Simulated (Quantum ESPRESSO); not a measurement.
# NbC (Niobocarbide) (Fm-3m) in Quantum ESPRESSO: further runs, part 2 of 2

Quantum ESPRESSO 7.5. The steps go on from the part before.

## Step 3: Wannier functions, PBEsol

pw.in

```
&CONTROL
  calculation = 'scf'
  prefix = 'pwscf'
  outdir = './tmp'
  pseudo_dir = './pseudo'
  tprnfor = .true.
  tstress = .true.
  disk_io = 'low'
/
&SYSTEM
  ibrav = 0
  nat = 2
  ntyp = 2
  ecutwfc = 45
  ecutrho = 360
  nbnd = 15
  occupations = 'smearing'
  smearing = 'fd'
  degauss = 0.00367493
/
&ELECTRONS
  conv_thr = 4d-10
  electron_maxstep = 120
  mixing_beta = 0.5
/
ATOMIC_SPECIES
Nb    92.9064 nb_pbesol_v1.uspp.F.UPF
C     12.0110 c_pbesol_v1.2.uspp.F.UPF
CELL_PARAMETERS angstrom
   0.0000000000    2.2345500000    2.2345500000
   2.2345500000    0.0000000000    2.2345500000
   2.2345500000    2.2345500000    0.0000000000
ATOMIC_POSITIONS crystal
Nb     0.0000000000    0.0000000000    0.0000000000
C      0.5000000000    0.5000000000    0.5000000000
K_POINTS automatic
8 8 8 0 0 0
```

nscf.in

```
&CONTROL
  calculation = 'nscf'
  prefix = 'pwscf'
  outdir = './tmp'
  pseudo_dir = './pseudo'
  disk_io = 'low'
/
&SYSTEM
  ibrav = 0
  nat = 2
  ntyp = 2
  ecutwfc = 45
  ecutrho = 360
  nbnd = 26
  occupations = 'smearing'
  smearing = 'fd'
  degauss = 0.00367493
  nosym = .true.
  noinv = .true.
/
&ELECTRONS
  conv_thr = 1d-09
  electron_maxstep = 120
  mixing_beta = 0.5
  diago_full_acc = .true.
/
ATOMIC_SPECIES
Nb    92.9064 nb_pbesol_v1.uspp.F.UPF
C     12.0110 c_pbesol_v1.2.uspp.F.UPF
CELL_PARAMETERS angstrom
   0.0000000000    2.2345500000    2.2345500000
   2.2345500000    0.0000000000    2.2345500000
   2.2345500000    2.2345500000    0.0000000000
ATOMIC_POSITIONS crystal
Nb     0.0000000000    0.0000000000    0.0000000000
C      0.5000000000    0.5000000000    0.5000000000
K_POINTS crystal
216
  0.00000000   0.00000000   0.00000000 4.62962963e-03
  0.00000000   0.00000000   0.16666667 4.62962963e-03
  0.00000000   0.00000000   0.33333333 4.62962963e-03
  0.00000000   0.00000000   0.50000000 4.62962963e-03
  0.00000000   0.00000000   0.66666667 4.62962963e-03
  0.00000000   0.00000000   0.83333333 4.62962963e-03
[... 208 lines left out ...]
  0.83333333   0.83333333   0.66666667 4.62962963e-03
  0.83333333   0.83333333   0.83333333 4.62962963e-03
```

pw2wan.in

```
&INPUTPP
  prefix = 'pwscf'
  outdir = './tmp'
  seedname = 'w'
  write_mmn = .true.
  write_amn = .true.
  scdm_proj = .true.
  scdm_entanglement = 'erfc'
  scdm_mu = 22.96
  scdm_sigma = 2
/
```

bands.in

```
&CONTROL
  calculation = 'bands'
  prefix = 'pwscf'
  outdir = './tmp'
  pseudo_dir = './pseudo'
  disk_io = 'low'
/
&SYSTEM
  ibrav = 0
  nat = 2
  ntyp = 2
  ecutwfc = 45
  ecutrho = 360
  nbnd = 26
  occupations = 'smearing'
  smearing = 'fd'
  degauss = 0.00367493
/
&ELECTRONS
  conv_thr = 1d-08
  electron_maxstep = 120
  mixing_beta = 0.5
  diago_full_acc = .true.
/
ATOMIC_SPECIES
Nb    92.9064 nb_pbesol_v1.uspp.F.UPF
C     12.0110 c_pbesol_v1.2.uspp.F.UPF
CELL_PARAMETERS angstrom
   0.0000000000    2.2345500000    2.2345500000
   2.2345500000    0.0000000000    2.2345500000
   2.2345500000    2.2345500000    0.0000000000
ATOMIC_POSITIONS crystal
Nb     0.0000000000    0.0000000000    0.0000000000
C      0.5000000000    0.5000000000    0.5000000000
K_POINTS crystal
77
  0.00000000   0.00000000   0.00000000 1
  0.04166700   0.00000000   0.04166700 1
  0.08333300   0.00000000   0.08333300 1
  0.12500000   0.00000000   0.12500000 1
  0.16666700   0.00000000   0.16666700 1
  0.20833300   0.00000000   0.20833300 1
[... 69 lines left out ...]
  0.53125000   0.06250000   0.53125000 1
  0.50000000   0.00000000   0.50000000 1
```

w.win

```
num_wann = 13
num_bands = 22
auto_projections = true
dis_num_iter = 0
num_iter = 400
conv_tol = 1.0d-9
conv_window = 4
num_print_cycles = 40
fermi_energy = 18.9626
bands_plot = true
write_hr = true
mp_grid = 6 6 6
exclude_bands = 1-4
begin unit_cell_cart
ang
  0.0000000000   2.2345500000   2.2345500000
  2.2345500000   0.0000000000   2.2345500000
  2.2345500000   2.2345500000   0.0000000000
end unit_cell_cart
begin atoms_frac
Nb   0.0000000000   0.0000000000   0.0000000000
C    0.5000000000   0.5000000000   0.5000000000
end atoms_frac
begin kpoint_path
G   0.0000000000   0.0000000000   0.0000000000  X   0.5000000000   0.0000000000   0.5000000000
X   0.5000000000   0.0000000000   0.5000000000  W   0.5000000000   0.2500000000   0.7500000000
W   0.5000000000   0.2500000000   0.7500000000  K   0.3750000000   0.3750000000   0.7500000000
K   0.3750000000   0.3750000000   0.7500000000  G   0.0000000000   0.0000000000   0.0000000000
G   0.0000000000   0.0000000000   0.0000000000  L   0.5000000000   0.5000000000   0.5000000000
L   0.5000000000   0.5000000000   0.5000000000  U   0.6250000000   0.2500000000   0.6250000000
U   0.6250000000   0.2500000000   0.6250000000  W   0.5000000000   0.2500000000   0.7500000000
W   0.5000000000   0.2500000000   0.7500000000  L   0.5000000000   0.5000000000   0.5000000000
L   0.5000000000   0.5000000000   0.5000000000  K   0.3750000000   0.3750000000   0.7500000000
U   0.6250000000   0.2500000000   0.6250000000  X   0.5000000000   0.0000000000   0.5000000000
end kpoint_path
bands_num_points = 12
begin kpoints
  0.00000000   0.00000000   0.00000000
  0.00000000   0.00000000   0.16666667
  0.00000000   0.00000000   0.33333333
  0.00000000   0.00000000   0.50000000
  0.00000000   0.00000000   0.66666667
  0.00000000   0.00000000   0.83333333
[... 208 lines left out ...]
  0.83333333   0.83333333   0.66666667
  0.83333333   0.83333333   0.83333333
end kpoints
```

Potentials or basis: GBRV 1.5 PBEsol.

Command:

```console
> OMP_NUM_THREADS=1 pw.x -in pw.in > pw.out
> OMP_NUM_THREADS=1 pw.x -in nscf.in > nscf.out
> wannier90.x -pp w
> OMP_NUM_THREADS=1 pw2wannier90.x -in pw2wan.in > pw2wan.out
> wannier90.x w
> OMP_NUM_THREADS=1 pw.x -in bands.in > bands.out
```

pw.out:

```text
This program is part of the open-source Quantum ESPRESSO suite
     for quantum simulation of materials; please cite
[... 9 lines left out ...]
     --------------------
     sticks:   dense  smooth     PW     G-vecs:    dense   smooth      PW
     Sum         877     439    151                17261     6183    1139

     Using Slab Decomposition

     bravais-lattice index     =            0
     lattice parameter (alat)  =       5.9718  a.u.
     unit-cell volume          =     150.5902 (a.u.)^3
     number of atoms/cell      =            2
     number of atomic types    =            2
     number of electrons       =        17.00
     number of Kohn-Sham states=           15
     kinetic-energy cutoff     =      45.0000  Ry
     charge density cutoff     =     360.0000  Ry
     scf convergence threshold =      4.0E-10
     mixing beta               =       0.5000
     number of iterations used =            8  plain     mixing
     Exchange-correlation= SLA  PW   PSX  PSC
                           (   1   4  10   8   0   0   0)

     celldm(1)=   5.971782  celldm(2)=   0.000000  celldm(3)=   0.000000
     celldm(4)=   0.000000  celldm(5)=   0.000000  celldm(6)=   0.000000

     crystal axes: (cart. coord. in units of alat)
               a(1) = (   0.000000   0.707107   0.707107 )
               a(2) = (   0.707107   0.000000   0.707107 )
               a(3) = (   0.707107   0.707107   0.000000 )

     reciprocal axes: (cart. coord. in units 2 pi/alat)
               b(1) = ( -0.707107  0.707107  0.707107 )
               b(2) = (  0.707107 -0.707107  0.707107 )
               b(3) = (  0.707107  0.707107 -0.707107 )

     PseudoPot. # 1 for Nb read from file:
     nb_pbesol_v1.uspp.F.UPF
     Pseudo is Ultrasoft + core correction, Zval = 13.0
     Generated by new atomic code, or converted to UPF format
     Using radial grid of  887 points,  6 beta functions with:
                l(1) =   0
                l(2) =   0
                l(3) =   1
                l(4) =   1
                l(5) =   2
                l(6) =   2
     Q(r) pseudized with  6 coefficients,  rinner =    1.000   1.000   1.000
                                                       1.000   1.000

     PseudoPot. # 2 for C  read from file:
     c_pbesol_v1.2.uspp.F.UPF
     Pseudo is Ultrasoft + core correction, Zval =  4.0
     Generated by new atomic code, or converted to UPF format
     Using radial grid of  721 points,  4 beta functions with:
                l(1) =   0
                l(2) =   0
                l(3) =   1
                l(4) =   1
     Q(r) pseudized with  8 coefficients,  rinner =    1.100   1.100   1.100

     atomic species   valence    mass     pseudopotential
     Nb               13.00    92.90640     Nb( 1.00)
     C                 4.00    12.01100     C ( 1.00)

     48 Sym. Ops., with inversion, found

   Cartesian axes

     site n.     atom                  positions (alat units)
         1        Nb     tau(   1) = (   0.0000000   0.0000000   0.0000000  )
         2        C      tau(   2) = (   0.7071068   0.7071068   0.7071068  )

     number of k points=    29  Fermi-Dirac smearing, width (Ry)=  0.0037
                       cart. coord. in units 2pi/alat
        k(    1) = (   0.0000000   0.0000000   0.0000000), wk =   0.0039062
        k(    2) = (   0.0883883   0.0883883  -0.0883883), wk =   0.0312500
        k(    3) = (   0.1767767   0.1767767  -0.1767767), wk =   0.0312500
        k(    4) = (   0.2651650   0.2651650  -0.2651650), wk =   0.0312500
        k(    5) = (  -0.3535534  -0.3535534   0.3535534), wk =   0.0156250
        k(    6) = (   0.1767767   0.0000000   0.0000000), wk =   0.0234375
[... 21 lines left out ...]
        k(   28) = (  -0.7071068   0.1767767  -0.0000000), wk =   0.0468750
        k(   29) = (  -0.7071068   0.3535534   0.0000000), wk =   0.0234375

     Dense  grid:    17261 G-vectors     FFT dimensions: (  40,  40,  40)

     Smooth grid:     6183 G-vectors     FFT dimensions: (  25,  25,  25)

     Initial potential from superposition of free atoms

     starting charge      16.9975, renormalised to      17.0000
     Starting wfcs are   17 randomized atomic wfcs

     Self-consistent Calculation

     iteration #  1     ecut=    45.00 Ry     beta= 0.50
     Davidson diagonalization with overlap
     ethr =  1.00E-02,  avg # of iterations =  3.4

     total energy              =    -129.10539230 Ry
     estimated scf accuracy    <       1.01467510 Ry
[... 57 lines left out ...]
     iteration # 10     ecut=    45.00 Ry     beta= 0.50
     Davidson diagonalization with overlap
     ethr =  9.74E-12,  avg # of iterations =  2.9

     End of self-consistent calculation

          k = 0.0000 0.0000 0.0000 (   749 PWs)   bands (ev):

   -36.7996 -12.5442 -12.5442 -12.5442   5.4337  17.5065  17.5065  17.5065
    18.6386  18.6386  18.6386  19.1850  19.1850  26.4852  28.7329
[... 93 lines left out ...]
   -36.6580 -13.1644 -13.0255 -12.7631   7.5207  13.6634  14.6175  15.3461
    18.5239  21.3358  22.2825  24.4406  24.7500  30.6832  30.6922

          k =-0.7071 0.0000 0.0000 (   774 PWs)   bands (ev):

   -36.6551 -13.2912 -12.8353 -12.8353   6.7896  14.6195  14.9887  17.5433
    17.5433  20.8348  22.0918  22.0918  25.3755  28.8220  30.9274

          k = 0.3536 0.1768 0.0000 (   765 PWs)   bands (ev):
[... 26 lines left out ...]
   -36.6655 -13.1392 -13.0129 -12.7401   7.9284  13.0637  14.4252  14.5774
    20.1263  20.4463  22.2104  23.8748  26.0393  30.1245  31.2976

          k =-0.7071 0.1768-0.0000 (   760 PWs)   bands (ev):

   -36.6550 -13.2262 -12.9039 -12.8436   7.1601  14.4418  14.7714  15.5822
    18.4916  21.7777  22.0961  22.5661  25.0864  30.1174  30.8758

          k =-0.7071 0.3536 0.0000 (   772 PWs)   bands (ev):

   -36.6549 -13.0670 -13.0670 -12.8520   7.6106  14.1982  14.4442  14.4442
    20.3835  20.3835  22.1002  24.0379  24.2868  31.8178  32.4050

     the Fermi energy is    18.9626 ev

!    total energy              =    -129.49359397 Ry
     estimated scf accuracy    <          1.4E-10 Ry
     smearing contrib. (-TS)   =      -0.00047641 Ry
     internal energy E=F+TS    =    -129.49311756 Ry

     The total energy is F=E-TS. E is the sum of the following terms:
     one-electron contribution =      -8.38737154 Ry
     hartree contribution      =      14.68670025 Ry
     xc contribution           =     -21.93939640 Ry
     ewald contribution        =    -113.85304987 Ry

     convergence has been achieved in  10 iterations

     Forces acting on atoms (cartesian axes, Ry/au):

     atom    1 type  1   force =    -0.00000000    0.00000000   -0.00000000
     atom    2 type  2   force =    -0.00000000    0.00000000   -0.00000000

     Total force =     0.000000     Total SCF correction =     0.000000

     Computing stress (Cartesian axis) and pressure

          total   stress  (Ry/bohr**3)                   (kbar)     P=      -46.35
  -0.00031507   0.00000000   0.00000000          -46.35        0.00        0.00
  -0.00000000  -0.00031507  -0.00000000           -0.00      -46.35       -0.00
   0.00000000  -0.00000000  -0.00031507            0.00       -0.00      -46.35

=------------------------------------------------------------------------------=
   JOB DONE.
=------------------------------------------------------------------------------=
```

What came out:

```
Free energy                   : -1761.8501 eV
Pressure                      : -4.6 GPa
Band gap on the k mesh        : none (metal or under the smearing width)
Total Wannier spread          : 25.54 Å² over 13 functions
RMS miss of the Wannier bands : 0.039 eV
```

Levels at the corners of the path, in eV from the Fermi level:
```
point  band 6  band 7  band 8  band 9  band 10  band 11  band 12  band 13
    Γ   -1.46   -1.46   -1.46   -0.32    -0.32    -0.32     0.22     0.22
    X   -4.34   -3.97   -1.42   -1.42     1.87     3.13     3.13     6.41
    W   -4.76   -4.52   -4.52    1.42     1.42     3.14     5.08     5.32
    K   -5.30   -4.35   -3.62   -0.44     2.37     3.32     5.48     5.79
    Γ   -1.46   -1.46   -1.46   -0.32    -0.32    -0.32     0.22     0.22
    L   -7.71   -5.25   -5.25    2.02     2.02     3.46     5.61     8.85
    U   -5.30   -4.35   -3.62   -0.44     2.37     3.32     5.48     5.79
    W   -4.76   -4.52   -4.52    1.42     1.42     3.14     5.08     5.32
    L   -7.71   -5.25   -5.25    2.02     2.02     3.46     5.61     8.85
    K   -5.30   -4.35   -3.62   -0.44     2.37     3.32     5.48     5.79
    U   -5.30   -4.35   -3.62   -0.44     2.37     3.32     5.48     5.79
    X   -4.34   -3.97   -1.42   -1.42     1.87     3.13     3.13     6.41
```

Wannier functions:
```
function  nearest atom  distance (Å)  spread (Å²)  on-site energy from the reference level (eV)
       1           2 C          0.40         0.81                                         -0.90
       2           2 C          0.39         0.81                                         -0.81
       3           2 C          0.40         0.81                                         -0.87
       4           2 C          0.39         0.83                                         -0.87
       5          1 Nb          0.01         1.06                                          2.54
       6          1 Nb          0.06         1.24                                          2.24
       7          1 Nb          0.05         1.17                                          2.30
       8          1 Nb          0.08         1.39                                          2.31
       9          1 Nb          0.10         1.42                                          2.40
      10          1 Nb          1.12         5.04                                         10.60
      11          1 Nb          1.41         3.02                                          7.51
      12          1 Nb          1.39         3.21                                          7.90
      13          1 Nb          1.12         4.75                                          9.98
```

Parts of the spread (Å²): invariant 16.33, diagonal 0.916, off-diagonal 8.30, total 25.54. Against the direct bands the interpolation misses by 39 meV (root mean square) and 195 meV at most, for states up to 1 eV over the reference level.
